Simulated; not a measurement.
## TaTe$_{2}$: settings compared

Input:

```yaml
crystal:
  lattice:
    - [9.6895389, 1.83203037, 0.0]
    - [9.6895389, -1.83203037, 0.0]
    - [6.56305437, 0.0, -6.74423019]
  atoms:
    - { symbol: Te, position: [0.9944, 0.9944, 0.7025] }
    - { symbol: Te, position: [0.0056, 0.0056, 0.2975] }
    - { symbol: Ta, position: [0.6396, 0.6396, 0.0111] }
    - { symbol: Ta, position: [0.3604, 0.3604, 0.9889] }
    - { symbol: Te, position: [0.2972, 0.2972, 0.7821] }
    - { symbol: Te, position: [0.7028, 0.7028, 0.2179] }
    - { symbol: Ta, position: [0.0, 0.0, 0.0] }
    - { symbol: Te, position: [0.6483, 0.6483, 0.7149] }
    - { symbol: Te, position: [0.3517, 0.3517, 0.2851] }
  symmetry: { tolerance: 0.0003 }
kpoints:
  mp_grid: { grid: [5, 5, 3], shift: [0, 0, 0] }
magnetization:
  spin_polarized: false
scf:
  occupations: { method: fermi_dirac }
hamiltonian:
  pseudopotentials: { kind: paw }
  xc: r2scan
basis:
  ecutwfc: 500
output:
  forces: true
  stress: true
  eigenvalues: true
```

The command:

```bash
dft run input.yaml --threads 1 --pin off --max-ram 2560MiB --backend cpu --events-out ev --progress --plain --runs-dir out
```

Origin of the cell: a database entry, scaled a little.

The smearing width isn't typed, so it takes its default of 0.1 eV.

Output of this run (shortened):

```
SCF iter   1: F=—  HF=-71805.570580 eV  Δρ=5.23e-3  dr2=1.07e-1  dr2_τ=4.72e-2
SCF iter   2: F=—  HF=-71805.690025 eV  Δρ=2.10e-3  dr2=3.48e-2  dr2_τ=2.43e-3  defer=36
SCF iter   3: F=—  HF=-71805.687354 eV  Δρ=1.08e-3  dr2=1.06e-2  dr2_τ=1.70e-4  defer=36
SCF iter   4: F=—  HF=-71805.686488 eV  Δρ=3.36e-4  dr2=7.12e-4  dr2_τ=2.53e-5  defer=36
SCF iter   5: F=—  HF=-71805.686478 eV  Δρ=8.01e-5  dr2=3.29e-5  dr2_τ=1.63e-6  defer=36
SCF iter   6: F=—  HF=-71805.686643 eV  Δρ=2.74e-5  dr2=2.26e-6  dr2_τ=8.11e-8  defer=36
SCF iter   7: F=—  HF=-71805.686644 eV  Δρ=1.03e-5  dr2=3.87e-7  dr2_τ=6.72e-9  defer=36
SCF iter   8: F=-71805.686644 eV  HF=-71805.686644 eV  Δρ=2.92e-6  dr2=2.37e-8  dr2_τ=1.84e-9
SCF 1 converged in 8 iterations: F = -71805.686644 eV  dr2 = 2.37e-8
SCF converged after 8 iterations
Free energy (F): -71805.686644 eV
Harris-Foulkes:  -71805.686644 eV  (|F-HF|=5.54e-9)
Internal energy: -71805.577143 eV  (E = F + TS)
E sigma→0 (E₀):  -71805.631894 eV
Entropy (-TS):   -0.109502 eV (-12.167 meV/atom)
Fermi energy:    11.910897 eV
--- Per-component energies (eV) ---
  E_band       = -1977.631691
  E_kinetic    = 2184.526160
  E_local      = -9559.649211  (includes V_loc(G=0)·N_el)
  E_nonlocal   = -1818.144194
  E_hartree    = 5595.545373
  E_xc         = -1305.279745
  E_vxc        = -1336.486158  (∫ρ·V_xc dr)
  E_paw        = -53389.128430  (= ΣΔE_a)
  E_vpaw       = -2712.789059  (= ΣTr[D̂ρ^β])
  E_aug_tail   = 0.000012  (compensation charges beyond the density's cutoff)
  E_vtau       = 73.823320  (kinetic-family band-sum trace: ∫τ·v_τ [+ j·A + Jᵃ·Aᵃ] dr)
  E_ewald      = -13512.887401
  E_core_change = -0.559708  (= ΣΔE_core)
  E_smearing   = -0.109502  (= −TS)
  Σ components = -71805.686644   (vs F -71805.686644, Δ=0.00e0)
--- Forces (eV/Å), atoms counted from 1 ---
  atom   1  Te    -0.084281    -0.000000    -0.348728
[… 3 lines left out …]
  atom   5  Te     0.014036    -0.000000    -0.361526
  atom   6  Te    -0.014036     0.000000     0.361526
  atom   7  Ta     0.000000    -0.000000     0.000000
  atom   8  Te    -0.055977    -0.000000    -0.311217
  atom   9  Te     0.055977     0.000000     0.311217
  max |Σ_I F_I| component: 5.55e-17 eV/Å
--- Stress (GPa, compression-positive) ---
        0.253990      -0.000000      -0.318289
       -0.000000       0.423859       0.000000
       -0.318290       0.000000      -0.356958
  P = ⅓ Tr σ = 0.1070 GPa (1.070 kbar)
```

The same input was run again with these changes:

1. `hamiltonian.xc` r2scan → pbesol; `basis.xc_grid` default → 2; `scf.initial_density.chi_scale` default → 0.1
2. `scf.convergence.dr2_threshold` default → 1.0e-05
3. `magnetization` { spin_polarized: false } → { spin_polarized: true } (starts: ferro); `basis.ecutwfc` 500 → "500 eV"; typed moments: Te1 2, Te2 2, Ta3 3, Ta4 1, Te5 2, Te6 3, Ta7 3, Te8 2, Te9 3
4. `kpoints.mp_grid.shift` [0, 0, 0] → [0.5, 0.5, 0.5]; `scf.occupations.method` fermi_dirac → gaussian; `scf.occupations.width` default → 0.1; `scf.mixing.preconditioner` default → ldos

```
 run        end  SCF iterations  P (GPa)  max force component (eV/Å)  moment (μB)  ΔE(σ→0) (meV/atom)
base  converged               8     0.11                       0.362            –                   0
   1  converged              11    -2.88                       0.413            –                   –
   2  converged               6     0.11                       0.361            –                0.00
   3  converged              23     0.11                       0.361         0.00                0.00
   4  converged               8     0.05                       0.390            –                0.68
```

Energies are compared only where functional, datasets, charge and starting cell are the same.

Caveats of the base run: no moments, though an odd count or open d shells may carry them; no spin-orbit coupling, though heavy elements are present; the k mesh is coarse if the cell is a metal.

Run 2: the SCF threshold is loose for forces.
Run 3: a starting moment was lost; typed moments were cut to what the open shells hold.

Time of the base run: 40 s on 1 thread of Intel(R) Xeon(R) 6975P-C (Granite Rapids), on a shared host, peak memory 1.2 GiB, from the program's own first density.
